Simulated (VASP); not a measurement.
# AlCu3 (Fm-3m) in VASP: further runs

Runs on AlCu3. Level: PBE. Tasks: single point.

All numbers are computed with VASP 6.6.1; they aren't measurements. Logs are shortened: lines on timing, memory, paths and dates and some standing lists are left out, and cuts for length are marked.

**1. The structure**

It takes space group Fm-3m (No. 225, cubic). Conventional cell: a = 5.776 Å, b = 5.776 Å, c = 5.776 Å, α = 90.00°, β = 90.00°, γ = 90.00°. Around Cu (site symmetry -43m) lie 4 Al at 2.50 Å and 4 Cu at 2.50 Å. Cu (site symmetry m-3m) has 8 Cu at 2.50 Å as nearest neighbours. Around Al (site symmetry m-3m) lie 8 Cu at 2.50 Å.

The cell comes from a database or a generator and needn't be the stable form of this composition.

**2. Single point, PBE**

INCAR reads:

```
  PREC = Accurate
  ENCUT = 900
  EDIFF = 1E-8
  ISMEAR = 0
  SIGMA = 0.05
  LREAL = F
  LASPH = T
  NELM = 100
  ALGO = Normal
  ISIF = 2
  LWAVE = F
  LCHARG = F
  GGA = PE
  NBANDS = 26
  ADDGRID = F
```

KPOINTS reads:

```
Automatic mesh
0
Gamma
  8 8 8
```

POSCAR reads:

```
AlCu3
1.0
    0.0000000000      2.8880109880      2.8880109880
    2.8880109880      0.0000000000      2.8880109880
    2.8880109880      2.8880109880      0.0000000000
Cu Al
3 1
Direct
    0.7500000000      0.7500000000      0.7500000000
    0.2500000000      0.2500000000      0.2500000000
    0.5000000000      0.5000000000      0.5000000000
    0.0000000000      0.0000000000      0.0000000000
```

Potentials or basis: VASP PAW PBE potentials, release 64 (Cu, Al).

The run is started by

```
> cat potpaw_PBE.64/Cu/POTCAR potpaw_PBE.64/Al/POTCAR > POTCAR
> mpirun -np 1 vasp_std > vasp.out
```

OUTCAR:

```text
PREC = Accurate
   ENCUT = 900
   EDIFF = 1E-8
   ISMEAR = 0
   LREAL = F
   LASPH = T
   NELM = 100
   ISIF = 2
   GGA = PE

 ion  position               nearest neighbor table
   1  0.750  0.750  0.750-   3 2.50   3 2.50   3 2.50   3 2.50   4 2.50   4 2.50   4 2.50   4 2.50

   2  0.250  0.250  0.250-   4 2.50   4 2.50   4 2.50   3 2.50   4 2.50   3 2.50   3 2.50   3 2.50

   3  0.500  0.500  0.500-   2 2.50   2 2.50   2 2.50   1 2.50   2 2.50   1 2.50   1 2.50   1 2.50
                             4 2.89   4 2.89   4 2.89   4 2.89   4 2.89   4 2.89
   4  0.000  0.000  0.000-   1 2.50   1 2.50   1 2.50   1 2.50   2 2.50   2 2.50   2 2.50   2 2.50
                             3 2.89   3 2.89   3 2.89   3 2.89   3 2.89   3 2.89

  LATTYP: Found a face centered cubic cell.
 ALAT       =     5.7760219760

  Lattice vectors:

 A1 = (   0.0000000000,   2.8880109880,   2.8880109880)
 A2 = (   2.8880109880,   0.0000000000,   2.8880109880)
 A3 = (   2.8880109880,   2.8880109880,   0.0000000000)

Analysis of symmetry for initial positions (statically):
=====================================================================
 Subroutine PRICEL returns:
 Original cell was already a primitive cell.

 Routine SETGRP: Setting up the symmetry group for a
 face centered cubic supercell.

 Subroutine GETGRP returns: Found 48 space group operations
 (whereof 48 operations were pure point group operations)
 out of a pool of 48 trial point group operations.

The static configuration has the point symmetry O_h .

Analysis of symmetry for dynamics (positions and initial velocities):
=====================================================================
 Subroutine PRICEL returns:
 Original cell was already a primitive cell.

 Routine SETGRP: Setting up the symmetry group for a
 face centered cubic supercell.

 Subroutine GETGRP returns: Found 48 space group operations
 (whereof 48 operations were pure point group operations)
 out of a pool of 48 trial point group operations.

The dynamic configuration has the point symmetry O_h .

 Subroutine INISYM returns: Found 48 space group operations
 (whereof 48 operations are pure point group operations),
 and found     1 'primitive' translations

----------------------------------------------------------------------------------------

                                     Primitive cell

  volume of cell :      48.1755

  direct lattice vectors                    reciprocal lattice vectors
     0.000000000  2.888010988  2.888010988    -0.173129535  0.173129535  0.173129535
     2.888010988  0.000000000  2.888010988     0.173129535 -0.173129535  0.173129535
     2.888010988  2.888010988  0.000000000     0.173129535  0.173129535 -0.173129535

  length of vectors
     4.084264308  4.084264308  4.084264308     0.299869151  0.299869151  0.299869151

  position of ions in fractional coordinates (direct lattice)
     0.750000000  0.750000000  0.750000000
     0.250000000  0.250000000  0.250000000
     0.500000000  0.500000000  0.500000000
     0.000000000  0.000000000  0.000000000

  ion indices of the primitive-cell ions
   primitive index   ion index
                 1           1
                 2           2
                 3           3
                 4           4

----------------------------------------------------------------------------------------

 KPOINTS: Automatic mesh

Automatic generation of k-mesh.
 Grid dimensions read from file:
 generate k-points for:    8    8    8

 Generating k-lattice:

  Cartesian coordinates                     Fractional coordinates (reciprocal lattice)
    -0.021641192  0.021641192  0.021641192     0.125000000  0.000000000  0.000000000
     0.021641192 -0.021641192  0.021641192     0.000000000  0.125000000  0.000000000
     0.021641192  0.021641192 -0.021641192     0.000000000  0.000000000  0.125000000

  Length of vectors
     0.037483644  0.037483644  0.037483644

  Shift w.r.t. Gamma in fractional coordinates (k-lattice)
     0.000000000  0.000000000  0.000000000

 Subroutine IBZKPT returns following result:
 ===========================================

 Found     29 irreducible k-points:

 Following reciprocal coordinates:
            Coordinates               Weight
  0.000000  0.000000  0.000000      1.000000
  0.125000  0.000000  0.000000      8.000000
  0.250000  0.000000  0.000000      8.000000
  0.375000  0.000000  0.000000      8.000000
  0.500000  0.000000  0.000000      4.000000
  0.125000  0.125000  0.000000      6.000000
[... 16 lines left out ...]
  0.500000  0.250000  0.125000     48.000000
 -0.375000  0.250000  0.125000     24.000000
 [... further k-points ...]
   k-points           NKPTS =     29   k-points in BZ     NKDIM =     29   number of bands    NBANDS=     26
   number of dos      NEDOS =    301   number of ions     NIONS =      4
   total plane-waves  NPLWV =  64000
   dimension x,y,z NGX =    40 NGY =   40 NGZ =   40
   dimension x,y,z NGXF=    80 NGYF=   80 NGZF=   80
   ions per type =               3   1
   NGX,Y,Z   is equivalent  to a cutoff of  16.28, 16.28, 16.28 a.u.
   NGXF,Y,Z  is equivalent  to a cutoff of  32.56, 32.56, 32.56 a.u.
 SYSTEM =  unknown system
   PREC   = accura    normal or accurate (medium, high low for compatibility)
   ISTART =      0    job   : 0-new  1-cont  2-samecut
   ICHARG =      2    charge: 1-file 2-atom 10-const
   ISPIN  =      1    spin polarized calculation?
   LNONCOLLINEAR =      F non collinear calculations
   LSORBIT =      F    spin-orbit coupling
   LASPH  =      T    aspherical Exc in radial PAW
   ENCUT  =  900.0 eV  66.15 Ry    8.13 a.u.   9.99  9.99  9.99*2*pi/ulx,y,z
   NELM   =    100;   NELMIN=  2; NELMDL= -5     # of ELM steps
   EDIFF  = 0.1E-07   stopping-criterion for ELM
   LREAL  =      F    real-space projection
   EDIFFG = 0.1E-06   stopping-criterion for IOM
   NSW    =      0    number of steps for IOM
   IBRION =     -1    ionic relax: 0-MD 1-quasi-New 2-CG
   NFREE  =      0    steps in history (QN), initial steepest desc. (CG)
   ISIF   =      2    stress and relaxation
   ISYM   =      2    0-nonsym 1-usesym 2-fastsym
   POTIM  = 0.5000    time-step for ionic-motion
   TEBEG  =    0.0;   TEEND  =   0.0 temperature during run
   PSTRESS=    0.0 pullay stress
   NELECT =      36.0000    total number of electrons
   NUPDOWN=      -1.0000    fix difference up-down
   EMIN   =  10.00;   EMAX   =-10.00  energy-range for DOS
   EFERMI =   0.00;   METHOD = LEGACY
   ISMEAR =     0;   SIGMA  =   0.05  broadening in eV -4-tet -1-fermi 0-gaus
   EFERMI_NEDOS =   21; number of points for ismear=-14 and -15
   IALGO  =     38    algorithm
   IMIX   =      4    mixing-type and parameters
     AMIX     =   0.40;   BMIX     =  1.00
     AMIX_MAG =   1.60;   BMIX_MAG =  1.00
  volume/ion in A,a.u.               =      12.04        81.28
  Fermi-wavevector in a.u.,A,eV,Ry     =   1.485594  2.807366 30.027919  2.206990
  Thomas-Fermi vector in A             =   2.598986
   LORBIT       =      0    0 simple, 1 ext, 2 COOP (PROOUT), +10 PAW based schemes
   GGA     = PE    functional components
   LHFCALC =     F    Hartree Fock is set to
   AEXX    =    0.0000 exact exchange contribution
   IVDW    =     0    specifies the selected vdW correction
   LEPSILON=     F    determine dielectric tensor
   LRPA    =     F    only Hartree local field effects (RPA)
 non-spin polarized calculation
 Gauss-broadening in eV      SIGMA  =   0.05
  energy-cutoff  :      900.00
  volume of cell :       48.18
 maximum number of plane-waves:      2996
   NGX = 19   NGY = 19   NGZ = 19

 number of electron      35.9999997 magnetization

 Free energy of the ion-electron system (eV)
  ---------------------------------------------------
  ext. energy  EPLUGINS =         0.00000000
  ---------------------------------------------------
  free energy    TOTEN  =       -15.57096338 eV

  energy without entropy =      -15.57066812  energy(sigma->0) =      -15.57081575

 E-fermi :   8.6236     XC(G=0): -12.3258

 val. band max:        8.5623617087   @ k =   0.3750   0.2500   0.0000
 cond. band min:       8.8114309417   @ k =   0.2500   0.1250   0.0000
 fundamental gap:      0.2490692329
 Fermi energy:         8.6235857709

 k-point     1 :       0.0000    0.0000    0.0000
  band No.  band energies     occupation
      1      -1.9207      2.00000
      2       3.9714      2.00000
      3       3.9714      2.00000
      4       4.0588      2.00000
      5       4.0588      2.00000
      6       4.0588      2.00000
[... 18 lines left out ...]
     25      15.5507      0.00000
     26      15.5507      0.00000

 k-point     2 :       0.1250    0.0000    0.0000
  band No.  band energies     occupation
      1      -1.7044      2.00000
      2       3.9332      2.00000
      3       3.9332      2.00000
      4       3.9717      2.00000
      5       4.1895      2.00000
      6       4.1895      2.00000
[... 18 lines left out ...]
     25      15.0732      0.00000
     26      15.5475      0.00000

 k-point     3 :       0.2500    0.0000    0.0000
  band No.  band energies     occupation
      1      -1.0664      2.00000
      2       3.6563      2.00000
      3       3.9627      2.00000
      4       3.9627      2.00000
      5       4.3964      2.00000
      6       4.3964      2.00000
[... 18 lines left out ...]
     25      15.8690      0.00000
     26      16.8073      0.00000

 k-point     4 :       0.3750    0.0000    0.0000
  band No.  band energies     occupation
      1      -0.0485      2.00000
      2       2.7172      2.00000
      3       4.0514      2.00000
      4       4.0514      2.00000
      5       4.5372      2.00000
      6       4.5552      2.00000
[... 18 lines left out ...]
     25      17.6333      0.00000
     26      18.7971      0.00000
[... 496 lines left out ...]
      1      -0.5158      2.00000
      2       3.3465      2.00000
      3       4.0896      2.00000
      4       4.1934      2.00000
      5       4.2568      2.00000
      6       4.4972      2.00000
[... 18 lines left out ...]
     25      17.8839      0.00000
     26      19.8066      0.00000

 k-point    23 :       0.5000    0.2500    0.1250
  band No.  band energies     occupation
      1       0.4590      2.00000
      2       2.8916      2.00000
      3       3.7617      2.00000
      4       4.1760      2.00000
      5       4.2771      2.00000
      6       4.6194      2.00000
[... 18 lines left out ...]
     25      18.5394      0.00000
     26      19.7389      0.00000

 k-point    24 :      -0.3750    0.2500    0.1250
  band No.  band energies     occupation
      1       1.4367      2.00000
      2       2.0159      2.00000
      3       3.6688      2.00000
      4       4.1738      2.00000
      5       4.3164      2.00000
      6       4.6412      2.00000
[... 18 lines left out ...]
     25      17.5341      0.00000
     26      20.4392      0.00000

 [... further k-points ...]
[... 5 lines left out ...]
  --------------------------------------------------------------------------------------
  -------------------------------------------------------------------------------------
  Total        1.8923935      1.8923935      1.8923935     -0.0000000      0.0000000      0.0000000
  in kB       62.9354742     62.9354742     62.9354742     -0.0000000      0.0000000      0.0000000
  external PRESSURE =      62.9354742 kB  Pullay stress =       0.0000000 kB

 VOLUME and BASIS-vectors are now :
 -----------------------------------------------------------------------------
  energy-cutoff  :      900.00
  volume of cell :       48.18
      direct lattice vectors                 reciprocal lattice vectors
     0.000000000  2.888010988  2.888010988    -0.173129535  0.173129535  0.173129535
     2.888010988  0.000000000  2.888010988     0.173129535 -0.173129535  0.173129535
     2.888010988  2.888010988  0.000000000     0.173129535  0.173129535 -0.173129535

 POSITION                                       TOTAL-FORCE (eV/Angst)
 -----------------------------------------------------------------------------------
      4.33202      4.33202      4.33202         0.000000      0.000000      0.000000
      1.44401      1.44401      1.44401        -0.000000     -0.000000      0.000000
      2.88801      2.88801      2.88801        -0.000000     -0.000000     -0.000000
      0.00000      0.00000      0.00000        -0.000000     -0.000000     -0.000000
 -----------------------------------------------------------------------------------
    total drift:                               -0.000000     -0.000000      0.000000

  FREE ENERGIE OF THE ION-ELECTRON SYSTEM (eV)
  ---------------------------------------------------
  free  energy   TOTEN  =       -15.5709633777 eV

  energy  without entropy=      -15.5706681157  energy(sigma->0) =      -15.57081575
```

It took 85 s on 1 thread of Intel Xeon Platinum 8259CL at 2.50GHz (Skylake/Cascade Lake), shared host; peak memory 0.28 GiB.

What came out:

- Free energy: -15.5710 eV
- Pressure: 6.3 GPa
- Band gap on the k mesh: none (metal or under the smearing width)

**3. Single point, PBE**

INCAR is that of step 2.

KPOINTS is that of step 2.

POSCAR reads:

```
AlCu3
1.0
    0.0000000000      2.8880109880      2.8880109880
    2.8880109880      0.0000000000      2.8880109880
    2.8880109880      2.8880109880      0.0000000000
Cu Al
3 1
Direct
    0.7356810000      0.7300070000      0.7614400000
    0.2731870000      0.2520390000      0.2306780000
    0.5098200000      0.5036970000      0.4975940000
   -0.0032560000      0.0106290000     -0.0174080000
```

Potentials or basis: VASP PAW PBE potentials, release 64 (Cu, Al).

The run is started by

```
> cat potpaw_PBE.64/Cu/POTCAR potpaw_PBE.64/Al/POTCAR > POTCAR
> mpirun -np 1 vasp_std > vasp.out
```

Run time: 12 min. Hardware: 1 thread of Intel Xeon Platinum 8259CL at 2.50GHz (Skylake/Cascade Lake), shared host; peak memory 0.7 GiB.

It converged, with:

| Item | Value |
| --- | --- |
| Free energy | -15.4782 eV |
| Pressure | 7.4 GPa |
| Largest force | 0.941 eV/Å |
| Band gap on the k mesh | none (metal or under the smearing width) |

Forces on the atoms (eV/Å):
```
Cu   0.234 -0.040  0.910
Cu   0.323 -0.211 -0.374
Cu  -0.331 -0.263 -0.335
Al  -0.226  0.515 -0.201
```

Stress tensor (GPa, compression positive):
```
7.38 0.20 0.10
0.20 7.45 0.04
0.10 0.04 7.40
```

Levels at points of the mesh, in eV from the Fermi level:
```
           k point  band 15  band 16  band 17  band 18  band 19  band 20  band 21  band 22
(0.00, 0.00, 0.00)    -2.53    -2.50     3.62     3.72     3.81     4.07     4.19     4.24
(0.50, 0.00, 0.00)    -2.50    -2.48    -2.26     2.50     2.75     2.87     3.14     3.67
(0.00, 0.50, 0.00)    -2.50    -2.45    -2.21     2.42     2.68     2.90     3.19     3.71
(0.00, 0.00, 0.50)    -2.47    -2.36    -2.10     2.34     2.68     2.90     3.17     3.67
(0.50, 0.50, 0.50)    -2.47    -2.36    -2.10     2.33     2.71     2.88     3.18     3.66
(0.50, 0.50, 0.00)    -2.38    -2.36    -2.15    -2.12    -2.07     1.99     2.33    10.75
(0.00, 0.50, 0.50)    -2.35    -2.32    -2.30    -2.06    -1.90     1.98     2.29    10.91
(0.50, 0.00, 0.50)    -2.37    -2.31    -2.30    -2.05    -1.91     1.98     2.30    10.91
```

**4. Single point, PBE**

Edit INCAR of step 3 so:

```diff
@@ -1,6 +1,6 @@
   PREC = Accurate
-  ENCUT = 900
-  EDIFF = 1E-8
+  ENCUT = 250
+  EDIFF = 1E-6
   ISMEAR = 0
-  SIGMA = 0.05
+  SIGMA = 0.1
   LREAL = F
```

KPOINTS reads:

```
Automatic mesh
0
Gamma
  2 2 2
```

POSCAR reads:

```
AlCu3
1.0
    0.0000000000      2.8880109880      2.8880109880
    2.8880109880      0.0000000000      2.8880109880
    2.8880109880      2.8880109880      0.0000000000
Cu Al
3 1
Direct
    0.7500000000      0.7500000000      0.7500000000
    0.2500000000      0.2500000000      0.2500000000
    0.5000000000      0.5000000000      0.5000000000
    0.0000000000      0.0000000000      0.0000000000
```

The run is started by

```
> cat potpaw_PBE.64/Cu/POTCAR potpaw_PBE.64/Al/POTCAR > POTCAR
> mpirun -np 1 vasp_std > vasp.out
```

It took 6 s on 1 thread of Intel Xeon Platinum 8259CL at 2.50GHz (Skylake/Cascade Lake), shared host; peak memory 0.13 GiB.

The run converged, but a check on its numbers failed (symmetry, net force, bounds or a known fault of this set-up), so they aren't taken as properties of the crystal.

Caveat: the k mesh is coarse (spacing up to 0.94 Å⁻¹), so the values aren't converged; the cutoff lies under the usual one of these potentials, so the numbers hold a large basis-set error.
